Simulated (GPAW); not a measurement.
# WO3 (Pm-3m) in GPAW: single point with PBEsol

Aim: the single point of WO3 with PBEsol.

All numbers are computed with GPAW 26.7.0; they aren't measurements. Logs are shortened: lines on timing, memory, paths and dates and some standing lists are left out, and cuts for length are marked. The log counts tension as positive stress, the text compression.

## (1) Starting point

The structure is cubic, space group Pm-3m (No. 221). Conventional cell: a = 3.806 Å, b = 3.806 Å, c = 3.806 Å, α = 90.00°, β = 90.00°, γ = 90.00°. Around W (site symmetry m-3m) lie 6 O at 1.90 Å. O (site symmetry 4/mmm) has 2 W at 1.90 Å as nearest neighbours.

The cell comes from a database or a generator and needn't be the stable form of this composition.

## (2) Single point, PBEsol

run.py reads:

```python
from ase import Atoms
from ase.dft.bandgap import bandgap
from ase.io import write
from ase.units import GPa
from gpaw import GPAW, PW, setup_paths

setup_paths.insert(0, '.')

atoms = Atoms(['W', 'O', 'O', 'O'],
              cell=[[3.80620475, 0.0, 0.0],
                    [0.0, 3.80620475, 0.0],
                    [0.0, 0.0, 3.80620475]],
              scaled_positions=[[0.0, 0.0, 0.0],
                                [0.5, 0.0, 0.0],
                                [0.0, 0.5, 0.0],
                                [0.0, 0.0, 0.5]],
              pbc=True)

calc = GPAW(mode=PW(600),
            xc='PBEsol',
            kpts={'size': (6, 6, 6), 'gamma': True},
            occupations={'name': 'fermi-dirac', 'width': 0.05},
            nbands=30,
            maxiter=120,
            txt='gpaw.txt')
atoms.calc = calc
energy = atoms.get_potential_energy()
forces = atoms.get_forces()
stress = atoms.get_stress()
calc.write('gs.gpw')
write('result.traj', atoms)
print(f'Energy: {energy:.6f} eV')
print('Forces (eV/A):')
print(forces.round(4))
print('Stress (GPa):', (stress / GPa).round(3))
print('Fermi level:', round(calc.get_fermi_level(), 4), 'eV')
print(f'Gap: {bandgap(calc)[0]:.4f} eV, direct: {bandgap(calc, direct=True)[0]:.4f} eV')
```

Potentials or basis: PAW data sets generated in the run's folder for this functional, pw.

Command:

```sh
$ gpaw-setup -f PBEsol O W
$ OMP_NUM_THREADS=1 python run.py
```

gpaw.txt:

```text
__  _  _
 | _ |_)|_||  |
 |__||  | ||/\| - 26.7.0

Input parameters:
  mode=PW(ecut=600.0),
  kpts=MonkhorstPack(size=(6, 6, 6), gamma=True),
  maxiter=120,
  nbands=30,
  occupations=Occupations(name='fermi-dirac', width=0.05),
  xc=XC(name='PBEsol')

Diagonalizing LCAO Hamiltonian
Converting LCAO to pw mode
   .--------.
  /|        |
 * |        |
 | |        |
 | |        |
 O .--------.
 |O        /
 W---O----*

Atoms  # Å, Bohr magnetons
|   | symbol |        x |        y |        z |    initial magnetic moments |
|---|--------|----------|----------|----------|-----------------------------|
| 0 |      W | 0.000000 | 0.000000 | 0.000000 | ( 0.0000,  0.0000,  0.0000) |
| 1 |      O | 1.903102 | 0.000000 | 0.000000 | ( 0.0000,  0.0000,  0.0000) |
| 2 |      O | 0.000000 | 1.903102 | 0.000000 | ( 0.0000,  0.0000,  0.0000) |
| 3 |      O | 0.000000 | 0.000000 | 1.903102 | ( 0.0000,  0.0000,  0.0000) |

Unit cell  # Å
| periodic |        x |        y |        z |  lengths |    angles |
|----------|----------|----------|----------|----------|-----------|
|      yes | 3.806205 | 0.000000 | 0.000000 | 3.806205 | 90.000000 |
|      yes | 0.000000 | 3.806205 | 0.000000 | 3.806205 | 90.000000 |
|      yes | 0.000000 | 0.000000 | 3.806205 | 3.806205 | 90.000000 |

Number of symmetries: 48
Symmetry operations  # r_c * U_cc + t_c -> r_c
|    | kind |            matrix            |
|----|------|------------------------------|
|  0 |  E   |  1, 0, 0,  0, 1, 0,  0, 0, 1 |
|  1 |  σ   |  1, 0, 0,  0, 1, 0,  0, 0,-1 |
|  2 |  σ   |  1, 0, 0,  0, 0, 1,  0, 1, 0 |
|  3 |  C4  |  1, 0, 0,  0, 0, 1,  0,-1, 0 |
|  4 |  C4  |  1, 0, 0,  0, 0,-1,  0, 1, 0 |
|  5 |  σ   |  1, 0, 0,  0, 0,-1,  0,-1, 0 |
|  6 |  σ   |  1, 0, 0,  0,-1, 0,  0, 0, 1 |
|  7 |  C2  |  1, 0, 0,  0,-1, 0,  0, 0,-1 |
|  8 |  σ   |  0, 1, 0,  1, 0, 0,  0, 0, 1 |
|  9 |  C2  |  0, 1, 0,  1, 0, 0,  0, 0,-1 |
| 10 |  C3  |  0, 1, 0,  0, 0, 1,  1, 0, 0 |
| 11 |  S6  |  0, 1, 0,  0, 0, 1, -1, 0, 0 |
| 12 |  S6  |  0, 1, 0,  0, 0,-1,  1, 0, 0 |
| 13 |  C3  |  0, 1, 0,  0, 0,-1, -1, 0, 0 |
| 14 |  C4  |  0, 1, 0, -1, 0, 0,  0, 0, 1 |
| 15 |  S4  |  0, 1, 0, -1, 0, 0,  0, 0,-1 |
| 16 |  C3  |  0, 0, 1,  1, 0, 0,  0, 1, 0 |
| 17 |  S6  |  0, 0, 1,  1, 0, 0,  0,-1, 0 |
| 18 |  σ   |  0, 0, 1,  0, 1, 0,  1, 0, 0 |
| 19 |  C4  |  0, 0, 1,  0, 1, 0, -1, 0, 0 |
| 20 |  C2  |  0, 0, 1,  0,-1, 0,  1, 0, 0 |
| 21 |  S4  |  0, 0, 1,  0,-1, 0, -1, 0, 0 |
| 22 |  S6  |  0, 0, 1, -1, 0, 0,  0, 1, 0 |
| 23 |  C3  |  0, 0, 1, -1, 0, 0,  0,-1, 0 |
| 24 |  S6  |  0, 0,-1,  1, 0, 0,  0, 1, 0 |
| 25 |  C3  |  0, 0,-1,  1, 0, 0,  0,-1, 0 |
| 26 |  C4  |  0, 0,-1,  0, 1, 0,  1, 0, 0 |
| 27 |  σ   |  0, 0,-1,  0, 1, 0, -1, 0, 0 |
| 28 |  S4  |  0, 0,-1,  0,-1, 0,  1, 0, 0 |
| 29 |  C2  |  0, 0,-1,  0,-1, 0, -1, 0, 0 |
| 30 |  C3  |  0, 0,-1, -1, 0, 0,  0, 1, 0 |
| 31 |  S6  |  0, 0,-1, -1, 0, 0,  0,-1, 0 |
| 32 |  C4  |  0,-1, 0,  1, 0, 0,  0, 0, 1 |
| 33 |  S4  |  0,-1, 0,  1, 0, 0,  0, 0,-1 |
| 34 |  S6  |  0,-1, 0,  0, 0, 1,  1, 0, 0 |
| 35 |  C3  |  0,-1, 0,  0, 0, 1, -1, 0, 0 |
| 36 |  C3  |  0,-1, 0,  0, 0,-1,  1, 0, 0 |
| 37 |  S6  |  0,-1, 0,  0, 0,-1, -1, 0, 0 |
| 38 |  σ   |  0,-1, 0, -1, 0, 0,  0, 0, 1 |
| 39 |  C2  |  0,-1, 0, -1, 0, 0,  0, 0,-1 |
| 40 |  σ   | -1, 0, 0,  0, 1, 0,  0, 0, 1 |
| 41 |  C2  | -1, 0, 0,  0, 1, 0,  0, 0,-1 |
| 42 |  C2  | -1, 0, 0,  0, 0, 1,  0, 1, 0 |
| 43 |  S4  | -1, 0, 0,  0, 0, 1,  0,-1, 0 |
| 44 |  S4  | -1, 0, 0,  0, 0,-1,  0, 1, 0 |
| 45 |  C2  | -1, 0, 0,  0, 0,-1,  0,-1, 0 |
| 46 |  C2  | -1, 0, 0,  0,-1, 0,  0, 0, 1 |
| 47 |  i   | -1, 0, 0,  0,-1, 0,  0, 0,-1 |

BZ-sampling:
  Number of BZ points: 216
  Number of IBZ points: 20

  Monkhorst-Pack size: [6, 6, 6]
  Monkhorst-Pack shift: [0.08333333333333333, 0.08333333333333333, 0.08333333333333333]

K-points  # in reciprocal-cell coordinates
|     |                                coordinates |     weight |
|-----|--------------------------------------------|------------|
|   0 | (  0.00000000,   0.00000000,   0.00000000) | 0.00462963 |
|   1 | (  0.16666667,   0.00000000,   0.00000000) | 0.02777778 |
|   2 | (  0.16666667,   0.16666667,   0.00000000) | 0.05555556 |
|   3 | (  0.16666667,   0.16666667,   0.16666667) | 0.03703704 |
|   4 | (  0.33333333,   0.00000000,   0.00000000) | 0.02777778 |
|   5 | (  0.33333333,   0.16666667,   0.00000000) | 0.11111111 |
|   6 | (  0.33333333,   0.16666667,   0.16666667) | 0.11111111 |
|   7 | (  0.33333333,   0.33333333,   0.00000000) | 0.05555556 |
|   8 | (  0.33333333,   0.33333333,   0.16666667) | 0.11111111 |
|   9 | (  0.33333333,   0.33333333,   0.33333333) | 0.03703704 |
| ... |                                            |            |
|  19 | (  0.50000000,   0.50000000,   0.50000000) | 0.00462963 |

Plane wave coefficients: 1856
Cutoff: 600.0 eV

Spin-components: 1 (collinear spins)
Bands:           30
Projectors:      21
Spin-degeneracy: 2
Datatype:        complex128

Parallelization:
  kpt:    1
  domain: 1
  band:   1

Density:
  Valence electrons: 32.0
  Components: 1
  Grid points: [24 24 24]
  Charge: 0.0  # |e|

Potential:
  Grid points: [24 24 24]

species:
  W:
    name:    Tungsten
    Z:       74.0
    valence: 14
    core:    60
    charge:  0.0  # [|e|]
    compensation charges:
      type: gauss
      rc: 0.40  # [Å]
      lmax: 2
    cutoffs:
      filter: 2.36  # [Å]
      core: 3.02  # [Å]
    projectors
    | kind |    occ | energy [eV] | rcut [Å] |
    |------|--------|-------------|----------|
    |   5s |  2.000 |     -78.864 |    1.344 |
    |   6s |  2.000 |      -5.730 |    1.344 |
    |   5p |  6.000 |     -43.252 |    1.355 |
    |   6p |  0.000 |      -1.338 |    1.355 |
    |   5d |  4.000 |      -4.526 |    1.228 |
    |    d |        |      22.686 |    1.228 |

    Using partial waves for W as LCAO basis

  O:
    name:    Oxygen
    Z:       8.0
    valence: 6
    core:    2
    charge:  0.0  # [|e|]
    compensation charges:
      type: gauss
      rc: 0.21  # [Å]
      lmax: 2
    cutoffs:
      filter: 1.17  # [Å]
      core: 0.83  # [Å]
    projectors
    | kind |    occ | energy [eV] | rcut [Å] |
    |------|--------|-------------|----------|
    |   2s |  2.000 |     -23.808 |    0.688 |
    |   2p |  4.000 |      -8.972 |    0.598 |
    |    s |        |       3.404 |    0.688 |
    |    p |        |      18.239 |    0.598 |
    |    d |        |       0.000 |    0.619 |

    Using partial waves for O as LCAO basis

Reference energy: -444744.671983  # eV

eigensolver:
  PPCG
  Converge bands: occupied
  niter=2

density mixing:
  MSR1-Mixer
  Pratt-step length: 0.05
  Maximum mixing coefficient: 0.75
  Old densities: 10
  SVD Regularization: 0.005
  Good broyden scale: 1.0
  Trust region scale: 1.0
  Backstep threshold: 4.0
  History deletion threshold: 6.0
  Fourier metric: weight=20.0, sigma=0.015

occupation numbers:
  Fermi-Dirac:
    width: 0.0500  # eV

poisson solver:
  ecut: 4800.0  # eV

xc functional:
  name: PBEsol with 2 nearest neighbor stencil

convergence criteria:
- Maximum [total energy] change in last 3 cyles: 0.0005 eV / valence electron
- Maximum integral of absolute [dens]ity change: 0.0001 electrons / valence electron
- Maximum integral of absolute [eigenst]ate change: 4e-08 eV^2 / valence electron
maximum number of iterations: 120

SCF iterations
|iter     | |      energy | eigst |  dens |
|---------|-|-------------|-------|-------|
|iter:   1| |  -43.317404 | -0.08 |       |
|iter:   2| |  -41.383942 | -1.96 | -0.77 |
|iter:   3| |  -37.327024 | -1.02 | -0.83 |
|iter:   4| |  -37.187109 | -2.29 | -1.41 |
|iter:   5| |  -37.158666 | -2.82 | -1.64 |
|iter:   6| |  -37.150069 | -3.86 | -2.12 |
|iter:   7| |  -37.149816c| -4.98 | -2.86 |
|iter:   8| |  -37.149825c| -6.73 | -3.52 |
|iter:   9| |  -37.149818c| -7.27 | -3.88 |
|iter:  10| |  -37.149817c| -7.56c| -4.85c|

Converged in 10 steps
Energy contributions relative to reference atoms: (reference = -444744.671983)

Energy contributions:
  Kinetic:          20.425227
  Coulomb:         -28.649203
  Zero:              0.592696
  External:          0.000000
  Xc:              -29.518324
  Entropy:          -0.000426
  Spinorbit:         0.000000
  ----------------------------
  Free energy:     -37.150030
  Extrapolated:    -37.149817

dipole moment: (-35.733555, -35.733555, -35.733555)  # |e|*Ang

Fermi level: 3.294
Eigenvalues  # (at kpt = [0.000, 0.000, 0.000])
| band index |      eig [eV] | occ [0-2] |
|------------|---------------|-----------|
|          0 |       -71.609 |     2.000 |
|        ... |               |           |
|          8 |        -0.115 |     2.000 |
|          9 |        -0.115 |     2.000 |
|         10 |         1.828 |     2.000 |
|         11 |         1.828 |     2.000 |
|         12 |         1.828 |     2.000 |
|         13 |         1.971 |     2.000 |
[... 8 lines left out ...]
|         22 |        17.261 |     0.000 |
|         23 |        17.279 |     0.000 |
|        ... |               |           |
|         29 |        24.759 |     0.000 |

Gap: 0.530 eV
Transition (v -> c):
  (s=0, k=19, n=15, [0.50, 0.50, 0.50]) -> (s=0, k=0, n=16, [0.00, 0.00, 0.00])
Direct/indirect transitions are different
Direct gap: 1.576 eV
Transition at: (s=0, k=0, n=15, [0.00, 0.00, 0.00])

Forces  # eV/Ang
|        x |        y |        z |
|----------|----------|----------|
|  0.00000 | -0.00000 |  0.00000 |  # W    0
| -0.00000 |  0.00000 |  0.00000 |  # O    1
|  0.00000 |  0.00000 |  0.00000 |  # O    2
|  0.00000 |  0.00000 | -0.00000 |  # O    3

Stress tensor  # eV/Ang^3
|         x |         y |        z |
|-----------|-----------|----------|
|  0.042381 | -0.000000 | 0.000000 |
| -0.000000 |  0.042381 | 0.000000 |
|  0.000000 |  0.000000 | 0.042381 |

# Writing to gs.gpw (mode='')
```

Wall time 29 s (1 thread of Arm Neoverse V1, shared host); peak memory 0.17 GiB.

Results:

- Free energy: -37.1500 eV
- Pressure: -6.8 GPa
- Band gap on the k mesh: 0.53 eV, indirect (least direct gap 1.58 eV)

Caveat: the cutoff is short for stress and forces, so pressures can be off by a GPa or more; spin-orbit coupling is left out, which moves the levels of the heavy elements. Expect the measured gap to be larger: semilocal functionals such as PBEsol lack the derivative discontinuity.
